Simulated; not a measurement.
Input and command of a calculation (plane waves; scalar-relativistic PAW potentials unless the input names others):

```yaml
crystal:
  lattice:
    - [-2.0273717651, -3.511510903, 0.0]
    - [2.0273717651, -3.511510903, 0.0]
    - [-0.6082115295, -1.0534532709, 19.9030283178]
  atoms:
    - { symbol: In, position: [0.9194509, 1.0, 0.268497] }
    - { symbol: In, position: [0.1527842333, 0.3333333333, 0.6018303333] }
    - { symbol: In, position: [0.3861175667, 0.6666666667, 0.9351636667] }
    - { symbol: Ga, position: [0.7694593, 1.0, 0.768469] }
    - { symbol: Ga, position: [0.3027926333, 0.3333333333, 0.1018023333] }
    - { symbol: Ga, position: [0.5361259667, 0.6666666667, 0.4351356667] }
    - { symbol: P, position: [0.7336525, 1.0, 0.887825] }
    - { symbol: P, position: [0.2669858333, 0.3333333333, 0.2211583333] }
    - { symbol: P, position: [0.5003191667, 0.6666666667, 0.5544916667] }
    - { symbol: P, position: [0.8805376, 1.0, 0.398208] }
    - { symbol: P, position: [0.1138709333, 0.3333333333, 0.7315413333] }
    - { symbol: P, position: [0.6472042667, 0.6666666667, 0.0648746667] }
basis:
  ecutwfc: 420
kpoints:
  mp_grid: { grid: [9, 9, 2], shift: [0.5, 0.5, 0.5] }
hamiltonian:
  xc: lda
scf:
  occupations: { method: gaussian, width: 0.03 }
  convergence: { dr2_threshold: 1.0e-11 }
output:
  forces: true
  eigenvalues: true
  stress: true
```

```bash
dft run input.yaml --threads 2 --pin off --max-ram 5120MiB --backend cpu --events-out ev --progress --plain --runs-dir out
```

Abridged log:
```
Pseudopotentials: kind: paw
Pseudopotential: In, paw, valence charge 13, recommended cutoff 420 eV (normal)
Pseudopotential: Ga, paw, valence charge 13, recommended cutoff 420 eV (normal)
Pseudopotential: P, paw, valence charge 5, recommended cutoff 420 eV (normal)
Functional definition: SPW92
Crystal: 12 atoms, lattice volume = 283.385 Å³
Basis set: ecut = 420 eV, 5539 PW (Γ)
Bands: 66, of which v1, the nominal top of the filled ones, is band 54 counted from 1 (53 counted from 0)
Symmetry: 1 space group operations
Space group: P1 (ITA 1), of the structure as read, at distance tolerance 6.6e-5 Å
k-points: 81 of 162 (time reversal used)
Initial density: superposition of atomic densities (neutral atoms: chi_scale 0, normalization atom), corrected by the library's trained network
Initial wavefunctions: pseudopotential atomic-orbital guess
Functional: x = slater, c = lda
SCF iter   1: F=—  HF=-31850.794128 eV  |F-HF|=—  |Δ(HF+E_count)|=         —  Δρ=7.39e-3  dr2=1.73e-1  ethr=1.77e-3  ⟨swp⟩=8.0  Hψ=24196  notcnv=0  defer=81
SCF iter   2: F=—  HF=-31850.743611 eV  |F-HF|=—  |Δ(HF+E_count)|=   5.05e-2  Δρ=3.46e-3  dr2=3.13e-2  ethr=1.60e-4  ⟨swp⟩=2.8  Hψ=7971  notcnv=0  defer=372
SCF iter   3: F=—  HF=-31850.735936 eV  |F-HF|=—  |Δ(HF+E_count)|=   7.68e-3  Δρ=8.39e-4  dr2=6.98e-3  ethr=2.90e-5  ⟨swp⟩=2.4  Hψ=9922  notcnv=0  defer=129
automatic band count: iteration 3 solves 63 bands in place of 66: the levels show a gap, and the empty bands left out lie too high to hold charge; the band table lists the bands solved (type scf.n_extra_bands for more)
SCF iter   4: F=—  HF=-31850.734807 eV  |F-HF|=—  |Δ(HF+E_count)|=   1.13e-3  Δρ=3.82e-4  dr2=7.61e-4  ethr=6.46e-6  ⟨swp⟩=2.1  Hψ=9695  notcnv=0  defer=129
SCF iter   5: F=—  HF=-31850.734781 eV  |F-HF|=—  |Δ(HF+E_count)|=   2.60e-5  Δρ=1.23e-4  dr2=1.02e-4  ethr=7.04e-7  ⟨swp⟩=2.3  Hψ=5926  notcnv=0  defer=129
SCF iter   6: F=—  HF=-31850.734783 eV  |F-HF|=—  |Δ(HF+E_count)|=   2.17e-6  Δρ=5.74e-5  dr2=2.30e-5  ethr=9.46e-8  ⟨swp⟩=2.0  Hψ=9399  notcnv=0  defer=129
SCF iter   7: F=—  HF=-31850.734781 eV  |F-HF|=—  |Δ(HF+E_count)|=   2.30e-6  Δρ=1.92e-5  dr2=1.79e-6  ethr=2.13e-8  ⟨swp⟩=2.0  Hψ=9444  notcnv=0  defer=129
SCF iter   8: F=—  HF=-31850.734841 eV  |F-HF|=—  |Δ(HF+E_count)|=   6.02e-5  Δρ=5.96e-6  dr2=5.09e-7  ethr=1.65e-9  ⟨swp⟩=2.0  Hψ=6258  notcnv=0  defer=129
SCF iter   9: F=—  HF=-31850.734841 eV  |F-HF|=—  |Δ(HF+E_count)|=   7.14e-9  Δρ=2.79e-6  dr2=5.92e-8  ethr=4.71e-10  ⟨swp⟩=2.0  Hψ=9441  notcnv=0  defer=129
SCF iter  10: F=—  HF=-31850.734841 eV  |F-HF|=—  |Δ(HF+E_count)|=   7.12e-9  Δρ=7.98e-7  dr2=2.14e-9  ethr=5.48e-11  ⟨swp⟩=2.0  Hψ=9465  notcnv=0  defer=129
SCF iter  11: F=—  HF=-31850.734841 eV  |F-HF|=—  |Δ(HF+E_count)|=  6.91e-10  Δρ=2.53e-7  dr2=5.81e-10  ethr=1.98e-12  ⟨swp⟩=3.9  Hψ=10525  notcnv=0  defer=129
SCF iter  12: F=—  HF=-31850.734841 eV  |F-HF|=—  |Δ(HF+E_count)|=  7.28e-12  Δρ=1.22e-7  dr2=6.90e-11  ethr=1.00e-12  ⟨swp⟩=2.0  Hψ=9238  notcnv=0  defer=129
SCF iter  13: F=—  HF=-31850.734841 eV  |F-HF|=—  |Δ(HF+E_count)|=  1.82e-11  Δρ=5.06e-8  dr2=1.94e-11  ethr=1.00e-12  ⟨swp⟩=13.4  Hψ=27741  notcnv=0
SCF iter  14: F=-31850.734841 eV  HF=-31850.734841 eV  |F-HF|=1.46e-11  |Δ(HF+E_count)|=  3.64e-12  Δρ=1.76e-8  dr2=2.04e-12  ethr=1.00e-12  ⟨swp⟩=5.9  Hψ=23009  notcnv=0
SCF 1 converged in 14 iterations: F = -31850.734841 eV  dr2 = 2.04e-12
SCF converged after 14 iterations
Free energy (F): -31850.734841 eV
Harris-Foulkes:  -31850.734841 eV  (|F-HF|=1.46e-11)
Internal energy: -31850.734841 eV  (E = F + TS)
E sigma→0 (E₀):  -31850.734841 eV
Fermi energy:    6.753593 eV
--- Forces (eV/Å), atoms counted from 1 ---
  atom   1  In    -0.02403588    -0.03469183    -0.03716364
  atom   2  In    -0.00468299    -0.01423422    -0.03576882
  atom   3  In    -0.34067121    -0.53559666     0.40574679
  atom   4  Ga     0.00500164    -0.09122019    -0.02544580
  atom   5  Ga    -0.19290344    -0.09132121     0.10151147
  atom   6  Ga    -0.00453116    -0.00691116     0.00268012
  atom   7  P      0.02233854    -0.05206554     0.01820921
  atom   8  P      0.07493804     0.11515597     0.10041949
  atom   9  P      0.00276843     0.00170270     0.06557779
  atom  10  P      0.01190772     0.01607193    -0.03020908
  atom  11  P     -0.00889555    -0.01592221    -0.04710335
  atom  12  P      0.45876545     0.70903207    -0.51845811
--- Stress (GPa, compression-positive) ---
       -4.635388      -0.384700       0.534267
       -0.384700      -4.748144       1.512558
        0.534267       1.512558      -4.508666
  P = ⅓ Tr σ = -4.6307 GPa (-46.307 kbar)
```

Apart from outputs and empty bands, the input differs from a reference run on usual settings in scf.convergence.dr2_threshold: not typed → 1e-11; kpoints.mp_grid.shift: not typed → [0.5, 0.5, 0.5]. The reference, at the same geometry (not necessarily relaxed), gave pressure -4.64 GPa, largest force 0.994 eV/Å, gap on the mesh 0.26 eV. This run converged in 14 SCF iterations (reference: 9) with an energy at zero smearing 0.53 meV/atom below the reference's, pressure -4.63 GPa, largest force 0.991 eV/Å, gap on the mesh 0.80 eV.

Time: 2.1 min on 2 threads of Arm Neoverse V1 (shared host), peak memory 1.2 GiB.